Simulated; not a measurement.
Runs of the program on SnAs. It takes space group Fm-3m (No. 225, cubic). Conventional cell: a = 5.681 Å, b = 5.681 Å, c = 5.681 Å, α = 90.00°, β = 90.00°, γ = 90.00°. Around Sn (site symmetry m-3m) lie 6 As at 2.84 Å. As (site symmetry m-3m) is surrounded by 6 Sn at 2.84 Å.

| task | level | potentials or basis | spin | cell | k mesh | cutoff (eV) | smearing | basis error allowed | gap on the mesh (eV) | pressure (GPa) |
| --- | --- | --- | --- | --- | --- | --- | --- | --- | --- | --- |
| single point | HSE06 | all-electron PAW datasets made for the crystal | off | as given | 6 × 6 × 6 | 340 | fermi-dirac 0.05 eV | - | none | - |
| relaxation of cell and atoms | BLYP+D3(BJ) | all-electron LAPW, scalar-relativistic | off | relaxed | 8 × 8 × 8 | - | fermi-dirac 0.05 eV | 0.001 eV/atom | - | 0.0 |
| single point | r2SCAN+rVV10 | all-electron PAW datasets made for the crystal | off | as given | 8 × 8 × 8 | 300 | gaussian 0.1 eV | - | none | (a) |
| single point | PBE0 | all-electron PAW datasets made for the crystal | off | as given | 6 × 6 × 6 | 340 | fermi-dirac 0.05 eV | - | none | - |
| density of states | revPBE-LDA | all-electron LAPW, point nuclei | collinear, random start | as given | 8 × 8 × 8 | 247 | fermi-dirac 0.1 eV | 0.0005 eV/atom | none | 13.7 |

Fill in the values left out.

(a) 1.8.

Caveats: the k mesh is thin for a metal, which can move the energy by tens of meV per atom (some runs); pairwise dispersion overbinds metals, which lowers pressure and volume (some runs); the density of states is complete only up to the lowest level of the last band computed (some runs).

A k mesh can miss the band edges, and the runs leave out spin-orbit coupling on As, Sn.

A gap of «none» marks a metal or a gap under the smearing width.

Not every run made on this cell is shown here.

Time and hardware: 5 timed runs behind this (inputs of 2 atoms) needed 13 s to 1.9 min of wall time each (median 33 s), on 1 to 2 threads of Arm Neoverse V1 or Arm Neoverse V2. Among them: BLYP+D3(BJ) cell relaxation, 29 s on one thread; HSE06 single point, 1.9 min on 2 threads; PBE0 single point, 1.9 min on 2 threads. Launch command of the longest: `dft run input.yaml --threads 2 --pin off --max-ram 8192MiB --backend cpu --events-out ev --progress --plain --runs-dir out`. Each time covers all that its run computed. The hosts were shared, and the program was a development build.
